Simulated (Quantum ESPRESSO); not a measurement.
A run of Quantum ESPRESSO 7.5:

pw.in

```
&CONTROL
  calculation = 'scf'
  prefix = 'pwscf'
  outdir = './tmp'
  pseudo_dir = './pseudo'
  tprnfor = .true.
  tstress = .true.
  disk_io = 'low'
/
&SYSTEM
  ibrav = 0
  celldm(1) = 8
  nat = 2
  ntyp = 2
  ecutwfc = 82
  nbnd = 22
  input_dft = 'pbesol'
  occupations = 'smearing'
  smearing = 'fd'
  degauss = 0.00367493
/
&ELECTRONS
  conv_thr = 4d-10
  electron_maxstep = 120
  mixing_beta = 0.5
/
ATOMIC_SPECIES
Ir   192.2170 Ir.upf
Nb    92.9064 Nb.upf
CELL_PARAMETERS alat
  0.6732970015224   0.0000000000000   0.0000000000000
  0.0000000000000   0.6732970015224   0.0000000000000
  0.0000000000000   0.0000000000000   0.9120290708975
ATOMIC_POSITIONS crystal
Ir     0.0000000000    0.0000000000    0.0000000000
Nb     0.5000000000    0.5000000000    0.5000000000
K_POINTS automatic
9 9 7 0 0 0
```

bands_first_try.in

```
&CONTROL
  calculation = 'bands'
  prefix = 'pwscf'
  outdir = './tmp'
  pseudo_dir = './pseudo'
  disk_io = 'low'
  verbosity = 'high'
/
&SYSTEM
  ibrav = 0
  celldm(1) = 8
  nat = 2
  ntyp = 2
  ecutwfc = 82
  nbnd = 22
  input_dft = 'pbesol'
  occupations = 'smearing'
  smearing = 'fd'
  degauss = 0.00367493
/
&ELECTRONS
  conv_thr = 1d-08
  electron_maxstep = 120
  mixing_beta = 0.5
  diago_full_acc = .true.
  startingwfc = 'random'
/
ATOMIC_SPECIES
Ir   192.2170 Ir.upf
Nb    92.9064 Nb.upf
CELL_PARAMETERS alat
  0.6732970015224   0.0000000000000   0.0000000000000
  0.0000000000000   0.6732970015224   0.0000000000000
  0.0000000000000   0.0000000000000   0.9120290708975
ATOMIC_POSITIONS crystal
Ir     0.0000000000    0.0000000000    0.0000000000
Nb     0.5000000000    0.5000000000    0.5000000000
K_POINTS crystal
60
 0.0000000000  0.0000000000  0.0000000000 1
 0.0000000000  0.0833333333  0.0000000000 1
 0.0000000000  0.1666666667  0.0000000000 1
 0.0000000000  0.2500000000  0.0000000000 1
 0.0000000000  0.3333333333  0.0000000000 1
 0.0000000000  0.4166666667  0.0000000000 1
 0.0000000000  0.5000000000  0.0000000000 1
 0.0833333333  0.5000000000  0.0000000000 1
 0.1666666667  0.5000000000  0.0000000000 1
 0.2500000000  0.5000000000  0.0000000000 1
 0.3333333333  0.5000000000  0.0000000000 1
 0.4166666667  0.5000000000  0.0000000000 1
 0.5000000000  0.5000000000  0.0000000000 1
 0.4444444444  0.4444444444  0.0000000000 1
 0.3888888889  0.3888888889  0.0000000000 1
 0.3333333333  0.3333333333  0.0000000000 1
 0.2777777778  0.2777777778  0.0000000000 1
 0.2222222222  0.2222222222  0.0000000000 1
 0.1666666667  0.1666666667  0.0000000000 1
 0.1111111111  0.1111111111  0.0000000000 1
 0.0555555556  0.0555555556  0.0000000000 1
 0.0000000000  0.0000000000  0.0000000000 1
 0.0000000000  0.0000000000  0.1250000000 1
 0.0000000000  0.0000000000  0.2500000000 1
 0.0000000000  0.0000000000  0.3750000000 1
 0.0000000000  0.0000000000  0.5000000000 1
 0.0000000000  0.0833333333  0.5000000000 1
 0.0000000000  0.1666666667  0.5000000000 1
 0.0000000000  0.2500000000  0.5000000000 1
 0.0000000000  0.3333333333  0.5000000000 1
 0.0000000000  0.4166666667  0.5000000000 1
 0.0000000000  0.5000000000  0.5000000000 1
 0.0833333333  0.5000000000  0.5000000000 1
 0.1666666667  0.5000000000  0.5000000000 1
 0.2500000000  0.5000000000  0.5000000000 1
 0.3333333333  0.5000000000  0.5000000000 1
 0.4166666667  0.5000000000  0.5000000000 1
 0.5000000000  0.5000000000  0.5000000000 1
 0.4500000000  0.4500000000  0.5000000000 1
 0.4000000000  0.4000000000  0.5000000000 1
 0.3500000000  0.3500000000  0.5000000000 1
 0.3000000000  0.3000000000  0.5000000000 1
 0.2500000000  0.2500000000  0.5000000000 1
 0.2000000000  0.2000000000  0.5000000000 1
 0.1500000000  0.1500000000  0.5000000000 1
 0.1000000000  0.1000000000  0.5000000000 1
 0.0500000000  0.0500000000  0.5000000000 1
 0.0000000000  0.0000000000  0.5000000000 1
 0.0000000000  0.5000000000  0.0000000000 1
 0.0000000000  0.5000000000  0.1000000000 1
 0.0000000000  0.5000000000  0.2000000000 1
 0.0000000000  0.5000000000  0.3000000000 1
 0.0000000000  0.5000000000  0.4000000000 1
 0.0000000000  0.5000000000  0.5000000000 1
 0.5000000000  0.5000000000  0.0000000000 1
 0.5000000000  0.5000000000  0.1000000000 1
 0.5000000000  0.5000000000  0.2000000000 1
 0.5000000000  0.5000000000  0.3000000000 1
 0.5000000000  0.5000000000  0.4000000000 1
 0.5000000000  0.5000000000  0.5000000000 1
```

bands.in

```
&CONTROL
  calculation = 'bands'
  prefix = 'pwscf'
  outdir = './tmp'
  pseudo_dir = './pseudo'
  disk_io = 'low'
  verbosity = 'high'
/
&SYSTEM
  ibrav = 0
  celldm(1) = 8
  nat = 2
  ntyp = 2
  ecutwfc = 82
  nbnd = 22
  input_dft = 'pbesol'
  occupations = 'smearing'
  smearing = 'fd'
  degauss = 0.00367493
/
&ELECTRONS
  conv_thr = 1d-08
  electron_maxstep = 120
  mixing_beta = 0.5
  diago_full_acc = .true.
/
ATOMIC_SPECIES
Ir   192.2170 Ir.upf
Nb    92.9064 Nb.upf
CELL_PARAMETERS alat
  0.6732970015224   0.0000000000000   0.0000000000000
  0.0000000000000   0.6732970015224   0.0000000000000
  0.0000000000000   0.0000000000000   0.9120290708975
ATOMIC_POSITIONS crystal
Ir     0.0000000000    0.0000000000    0.0000000000
Nb     0.5000000000    0.5000000000    0.5000000000
K_POINTS crystal
60
 0.0000000000  0.0000000000  0.0000000000 1
 0.0000000000  0.0833333333  0.0000000000 1
 0.0000000000  0.1666666667  0.0000000000 1
 0.0000000000  0.2500000000  0.0000000000 1
 0.0000000000  0.3333333333  0.0000000000 1
 0.0000000000  0.4166666667  0.0000000000 1
 0.0000000000  0.5000000000  0.0000000000 1
 0.0833333333  0.5000000000  0.0000000000 1
 0.1666666667  0.5000000000  0.0000000000 1
 0.2500000000  0.5000000000  0.0000000000 1
 0.3333333333  0.5000000000  0.0000000000 1
 0.4166666667  0.5000000000  0.0000000000 1
 0.5000000000  0.5000000000  0.0000000000 1
 0.4444444444  0.4444444444  0.0000000000 1
 0.3888888889  0.3888888889  0.0000000000 1
 0.3333333333  0.3333333333  0.0000000000 1
 0.2777777778  0.2777777778  0.0000000000 1
 0.2222222222  0.2222222222  0.0000000000 1
 0.1666666667  0.1666666667  0.0000000000 1
 0.1111111111  0.1111111111  0.0000000000 1
 0.0555555556  0.0555555556  0.0000000000 1
 0.0000000000  0.0000000000  0.0000000000 1
 0.0000000000  0.0000000000  0.1250000000 1
 0.0000000000  0.0000000000  0.2500000000 1
 0.0000000000  0.0000000000  0.3750000000 1
 0.0000000000  0.0000000000  0.5000000000 1
 0.0000000000  0.0833333333  0.5000000000 1
 0.0000000000  0.1666666667  0.5000000000 1
 0.0000000000  0.2500000000  0.5000000000 1
 0.0000000000  0.3333333333  0.5000000000 1
 0.0000000000  0.4166666667  0.5000000000 1
 0.0000000000  0.5000000000  0.5000000000 1
 0.0833333333  0.5000000000  0.5000000000 1
 0.1666666667  0.5000000000  0.5000000000 1
 0.2500000000  0.5000000000  0.5000000000 1
 0.3333333333  0.5000000000  0.5000000000 1
 0.4166666667  0.5000000000  0.5000000000 1
 0.5000000000  0.5000000000  0.5000000000 1
 0.4500000000  0.4500000000  0.5000000000 1
 0.4000000000  0.4000000000  0.5000000000 1
 0.3500000000  0.3500000000  0.5000000000 1
 0.3000000000  0.3000000000  0.5000000000 1
 0.2500000000  0.2500000000  0.5000000000 1
 0.2000000000  0.2000000000  0.5000000000 1
 0.1500000000  0.1500000000  0.5000000000 1
 0.1000000000  0.1000000000  0.5000000000 1
 0.0500000000  0.0500000000  0.5000000000 1
 0.0000000000  0.0000000000  0.5000000000 1
 0.0000000000  0.5000000000  0.0000000000 1
 0.0000000000  0.5000000000  0.1000000000 1
 0.0000000000  0.5000000000  0.2000000000 1
 0.0000000000  0.5000000000  0.3000000000 1
 0.0000000000  0.5000000000  0.4000000000 1
 0.0000000000  0.5000000000  0.5000000000 1
 0.5000000000  0.5000000000  0.0000000000 1
 0.5000000000  0.5000000000  0.1000000000 1
 0.5000000000  0.5000000000  0.2000000000 1
 0.5000000000  0.5000000000  0.3000000000 1
 0.5000000000  0.5000000000  0.4000000000 1
 0.5000000000  0.5000000000  0.5000000000 1
```

Potentials or basis: PseudoDojo 0.4.1 SR PBE standard.

Run with:

```bash
$ OMP_NUM_THREADS=1 pw.x -in pw.in > pw.out
$ OMP_NUM_THREADS=1 pw.x -in bands_first_try.in > bands_first_try.out
$ OMP_NUM_THREADS=1 pw.x -in bands.in > bands.out
```

Hardware: 1 thread of Intel(R) Xeon(R) Platinum 8259CL CPU @ 2.50GHz (Skylake/Cascade Lake), on a shared host.

Problem. How long does it take, and how much memory?

Solution. Wall time 100 s on 1 thread of Intel(R) Xeon(R) Platinum 8259CL CPU @ 2.50GHz (Skylake/Cascade Lake), with other jobs on the host, peak memory 0.11 GiB. Counts: scf iterations 10, k pools 1, bands 22, k points 60, g dense 21255.
